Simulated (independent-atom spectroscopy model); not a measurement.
Peak areas are calculated for a homogeneous solid (computed cross sections, dipole angular factors, TPP-2M paths, tabulated binding energies of the elements, no chemical shifts). The TPP-2M gap parameter is set to 0, which shortens the paths if the solid is an insulator. Listed are full shells bound by more than 14 eV, with kinetic energy above 150 eV and area above 1 % of the strongest (a doublet is listed only if both partners pass the cuts on binding and kinetic energy, and then whole if its stronger partner passes 1 %); Auger lines and the 2s levels of N, O and F are left out, and shallow levels are bands in real solids. Conditions: photon energy 1253.6 eV, 54.7° between source and analyser; density 4.277 g/cm³.

Q: Every element of the compound shows at least one peak. Which elements are present, and in what ratio?

| binding energy (eV) | relative intensity |
| --- | --- |
| 29.2 | 7.5 |
| 29.8 | 5.1 |
| 52.7 | 12.6 |
| 75.1 | 24.1 |
| 77.3 | 12.5 |
| 91.3 | 5.0 |
| 120.8 | 16.7 |
| 122.5 | 12.5 |
| 124.9 | 8.6 |
| 162.5 | 34.4 |
| 163.6 | 17.5 |
| 180.1 | 7.6 |
| 230.9 | 36.6 |
| 706.8 | 46.0 |
| 719.9 | 23.3 |
| 844.6 | 13.9 |
| 932.7 | 100.0 |
| 952.3 | 49.3 |
| 1096.7 | 19.1 |

In this model the signal per atom, relative to the largest, is 0.334 for the peak at 120.8, 0.920 for the peak at 706.8, 1.00 for the peak at 932.7, 0.183 for the peak at 230.9.

A: FeCu₂GeS₄. Assignments: 29.2 Ge 3d5/2, 29.8 Ge 3d3/2, 52.7 Fe 3p, 75.1 Cu 3p3/2, 77.3 Cu 3p1/2, 91.3 Fe 3s, 120.8 Ge 3p3/2, 122.5 Cu 3s, 124.9 Ge 3p1/2, 162.5 S 2p3/2, 163.6 S 2p1/2, 180.1 Ge 3s, 230.9 S 2s, 706.8 Fe 2p3/2, 719.9 Fe 2p1/2, 844.6 Fe 2s, 932.7 Cu 2p3/2, 952.3 Cu 2p1/2, 1096.7 Cu 2s. Intensity over signal per atom gives Ge 16.7/0.334 ≈ 50, Fe 46.0/0.920 ≈ 50, Cu 100.0/1.00 ≈ 100, S 36.6/0.183 ≈ 200, in the ratio 1 : 1 : 2 : 4.
